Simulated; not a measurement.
**MnRh under changes of volume**

One of the cells (14.103 Å³/atom); the others are scaled copies at fixed shape and fractional positions:

```xyz
2
Lattice="3.0440 0.0000 0.0000 0.0000 3.0440 0.0000 0.0000 0.0000 3.0440" Properties=species:S:1:pos:R:3 pbc="T T T"
Rh    1.5220    1.5220    1.5220
Mn    0.0000    0.0000    0.0000
```

- Program: an electronic-structure code
- Functional: PBEsol
- Potentials or basis: built-in PAW
- Cutoff: 420 eV (not typed: the program's choice for these potentials)
- k mesh: 9 × 9 × 9
- Occupations: fermi-dirac, width 0.05 eV
- Spin: collinear spin, ferromagnetic start
- Starting moments: [0.6, 4.0] μB

```tsv
volume (Å³/atom)	energy over the lowest point (meV/atom)	pressure (GPa)	moment (μB per cell)
13.257	0.00	1.3	4.03
13.539	1.83	-3.1	4.04
13.821	10.82	-6.9	4.06
14.103	25.97	-10.2	4.08
14.385	46.61	-13.1	4.09
14.667	?	?	?
14.949	102.22	-18.1	4.10
```

Task: What does the run at 14.667 Å³/atom give?

Result: Energy over the lowest point 72.21 meV/atom; pressure -15.8 GPa; moment 4.09 μB per cell.

Worked out: A Birch-Murnaghan fit of order 3 (a polynomial in V^(-2/3)) to the other rows has its minimum at 13.33 Å³/atom with B0 = V·E''(V) = 206 GPa and B' = 4.6. It gives 72.25 meV/atom at 14.667 Å³/atom, against the run's 72.21, and -dE/dV = -15.8 GPa, against -15.8. A parabola through the other rows of the moment, of slope 0.0243 μB per Å³/atom there, gives 4.10 μB, against the run's 4.09.

Energies are extrapolated to zero smearing.

Caveats: the PAW data sets come from PBE, with cores solved anew for the run's functional, which leaves a small shift of forces and pressure.

Run times: 7 timed runs behind this (PBEsol single point; inputs of 2 atoms) took 4.1 to 5.8 s of wall time each (median 4.5 s), on one thread of Intel Xeon at 2.3 GHz. Launch command: `dft run input.yaml --threads 1 --pin off --max-ram 3584MiB --backend cpu --events-out ev --progress --plain --runs-dir out`. The hosts were shared with other jobs. The program was a development build.
